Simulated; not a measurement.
# Band alignment of van der Waals layers

Plane-wave DFT, PBE (D3 dispersion in the geometry where needed), scalar-relativistic PAW potentials, cutoff 420 eV, no spin-orbit coupling; no spin polarisation. Each layer was relaxed alone in vacuum; layers built from a prototype may never have been made or may have a lower form. Levels count down from the vacuum level.

```tsv
layer	valence top (eV)	conduction bottom (eV)
AlClO (Pmmn as a slab)	7.86	1.98
GaSe (P-6m2 as a slab)	5.83	3.78
SnS₂ (P-3m1 as a slab)	6.77	5.19
HfS₃ (Pmmn as a slab)	5.90	4.84
```

Line the vacuum levels up. What type is each pair, where do electrons and holes collect, and what gap is left across the pair?

```csv
pair,type,electrons,holes,highest valence top to lowest conduction bottom (eV)
AlClO / GaSe,I (straddling),GaSe,GaSe,2.05
AlClO / SnS₂,I (straddling),SnS₂,SnS₂,1.58
AlClO / HfS₃,I (straddling),HfS₃,HfS₃,1.06
GaSe / SnS₂,II (staggered),SnS₂,GaSe,0.64
GaSe / HfS₃,"II (staggered), close call",HfS₃,GaSe,0.99
SnS₂ / HfS₃,II (staggered),SnS₂,HfS₃,0.71
```

Electrons fall to the conduction band that lies deepest under vacuum, holes rise to the shallowest valence band. Type II parts the carriers (detectors, tunnel transistors once the gap left is small), type I gathers them (emitters), and in type III charge moves over until a dipole builds up, so the rule fails there. It holds best for weak coupling; no stack was computed, and quasiparticle corrections widen the gap of a free layer by about 1 eV or more, and by 2 eV or more in AlClO. A close call has an offset or a gap across the pair under 0.1 eV in size, or puts a carrier in the layer whose edges move out most (as a rule the one with the wider gap) by a margin that the corrections can undo; such pairs can change type.

Spin-orbit coupling, left out, can lift the valence top by a tenth of an eV or more in selenides, tellurides and layers of other heavy elements.

Cost: about 7.5 core-minutes for the runs cited, on Intel Xeon 6975P-C (Granite Rapids) (shared hosts).